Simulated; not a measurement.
This script for a single point of TiS, space group P-6m2 with the DFT code, driven from Python holds a mistake.

`scf_tis.py`
```python
"""Self-consistent field of TiS at the given structure."""

from collections import Counter
from pathlib import Path
import logging
import sys

import dft as az
import numpy as np
from pymatgen.core import Structure

logging.basicConfig(stream=sys.stdout, format="[%(levelname)s] %(message)s")
logger = logging.getLogger("run")
logger.setLevel(logging.INFO)

xtal = (
    az.Lattice.of((3.267171, 0.0, 0.0), (-1.633585, 2.829453, 0.0), (0.0, 0.0, 3.217062))
    .atom("Ti", (2 / 3, 1 / 3, 0.0))
    .atom("S", (0.0, 0.0, 0.5))
)

# functional, basis and sampling
calculation = (
    xtal.calculation()
    .functional("PBEsol")
    .basis(420)
    .kpoints(9, 9, 8, center="gamma")
    .occupations("Marzari-Vanderbilt", width=0.1)
    .density_of_states(energy_step=0.1, method="tetrahedron", nscf_kmesh_spacing=0.24)
    .band_table()
    .density()
    .potential()
    .electron_localization_function()
    .output_files(volumetric_format="npy")
)
outcome = calculation.run()
r = outcome.report

logger.info("%-22s %14.5f eV" % ("F = E - TS", r["etot"]))
logger.info("%-22s %14.5f eV" % ("E", r["internal_energy_ev"]))
logger.info("%-22s %14.5f eV" % ("Harris-Foulkes", r["harris_foulkes_ev"]))
logger.info("%-22s %14.5f eV" % ("Fermi level", r["fermi_energy_ev"]))

final = Structure(outcome.lattice.cell_ang, [s.symbol for s in outcome.lattice.sites], [s.position_frac for s in outcome.lattice.sites])
# count neighbours out to a fixed multiple of the shortest distance
for index, (site, neighbours) in enumerate(zip(final, final.get_all_neighbors(5.5))):
    first = min(n.nn_distance for n in neighbours)
    shell = [n for n in neighbours if n.nn_distance < 1.15 * first]
    mean = sum(n.nn_distance for n in shell) / len(shell)
    logger.info(f"atom {index} {site.specie.symbol}: {len(shell)} neighbours within 1.15 of the shortest distance, mean {mean:.3f} A")

told = Counter((n["data"]["severity"], n["data"]["kind"]) for n in outcome.notices if n["event"] == "notice")
for (severity, kind), count in sorted(told.items()):
    logger.info(f"{severity:8s} {kind} x{count}")

dos = outcome.density_of_states()
energy = np.asarray(dos.energies_ev) - dos.fermi_ev
top = min(levels[-1] for levels in r["eigenvalues_ev"]) - dos.fermi_ev  # the computed bands end here
for spin, channel in enumerate(dos.channels):
    g = np.asarray(channel.g_bin_mean_per_ev)
    peak = np.where(np.abs(energy) < 8, g, 0).argmax()
    logger.info(f"channel {spin}: g(E_F) = {np.interp(0.0, energy, g):.3f} states/eV, highest peak within 8 eV {g[peak]:.2f} at {energy[peak]:.2f} eV")
grid = np.arange(-6, min(6, top), 0.25)
columns = [grid] + [np.interp(grid, energy, ch.g_bin_mean_per_ev) for ch in dos.channels]
np.savetxt("dos_tis.dat", np.column_stack(columns), fmt="%.3f", header="E-EF (eV), states/eV by channel")

folder = Path(outcome.write_results("fields"))
logger.info("densities in e/A^3, potentials in eV, ELF without unit")
for name in sorted(p.name for p in folder.glob("*.npy")):
    field = np.load(folder / name)
    logger.info(f"{name:16s} {str(field.shape):16s} min {field.min():10.4f}  mean {field.mean():10.4f}  max {field.max():10.4f}")
```

```console
$ python scf_tis.py
Traceback (most recent call last):
  File "scf_tis.py", line 39, in <module>
    logger.info("%-22s %14.5f eV" % ("F = E - TS", r["etot"]))
                                                   ~^^^^^^^^
KeyError: 'etot'
```

Find the fault and give the corrected script.

The fault: the report has no such key (the free energy stands under free_energy_ev). Mended:

```diff
--- before
+++ after
@@ -38,3 +38,3 @@
 
-logger.info("%-22s %14.5f eV" % ("F = E - TS", r["etot"]))
+logger.info("%-22s %14.5f eV" % ("F = E - TS", r["free_energy_ev"]))
 logger.info("%-22s %14.5f eV" % ("E", r["internal_energy_ev"]))
```

After the fix:

```console
$ python scf_tis.py
[INFO] F = E - TS                -3362.06047 eV
[INFO] E                         -3362.06117 eV
[INFO] Harris-Foulkes            -3362.06047 eV
[INFO] Fermi level                  13.44222 eV
[INFO] atom 0 Ti: 6 neighbours within 1.15 of the shortest distance, mean 2.479 A
[INFO] atom 1 S: 6 neighbours within 1.15 of the shortest distance, mean 2.479 A
[INFO] audit    band_cg_iterations x1
[INFO] audit    preconditioner_resolved x1
[INFO] channel 0: g(E_F) = 0.219 states/eV, highest peak within 8 eV 4.94 at 2.31 eV
[INFO] densities in e/A^3, potentials in eV, ELF without unit
[INFO] elf.npy          (24, 24, 24)     min     0.0013  mean     0.3879  max     0.8722
[INFO] rho.npy          (24, 24, 24)     min    -0.0346  mean     0.6053  max    10.1632
[INFO] v_es.npy         (24, 24, 24)     min   -28.0982  mean     5.9800  max    16.7813
[INFO] v_tot.npy        (24, 24, 24)     min   -49.2843  mean    -5.7736  max     9.2815
```

`dos_tis.dat`, as written:
```text
# E-EF (eV), states/eV by channel
-6.000 1.025
-5.750 1.096
-5.500 1.059
-5.250 0.987
-5.000 1.212
-4.750 1.281
-4.500 1.372
-4.250 1.617
-4.000 1.987
-3.750 2.075
-3.500 1.506
-3.250 1.392
-3.000 0.855
-2.750 0.171
-2.500 0.000
-2.250 0.000
-2.000 0.010
-1.750 0.081
-1.500 0.393
-1.250 0.735
-1.000 0.983
-0.750 3.390
-0.500 1.872
-0.250 0.718
0.000 0.219
0.250 0.423
0.500 1.214
0.750 1.940
1.000 1.520
1.250 1.549
1.500 2.800
1.750 3.536
```

Notes:
- Absolute energies stand on the zero of these potentials, so only differences at equal settings mean something. A total without «per atom» is that of the cell as typed.
- The run is spin-unpolarised.
- Under cold or Methfessel-Paxton smearing the entropy term is a generalised one and can be negative.
- The mesh is modest for a metal, so energies can be off by several to tens of meV an atom and pressures by half a GPa or more; differences at equal mesh fare better.
- Only differences from the Fermi energy are physical; the zero of the scale is a convention.
- Grid values close to the nuclei reflect the PAW or pseudopotential construction, not the all-electron fields.
- The structure comes from a database of computed cells and needn't be a stable or known phase.
- The computed bands are complete only to about 1.9 eV above the Fermi level; beyond that the density of states is undercounted.
- Timing: 4.1 s on 1 thread of AMD EPYC 7R43 64-Core Processor (Zen 3), with other jobs on the host, peak memory 0.42 GiB.

(Lines on the test bed's own set-up are left out of the output.)
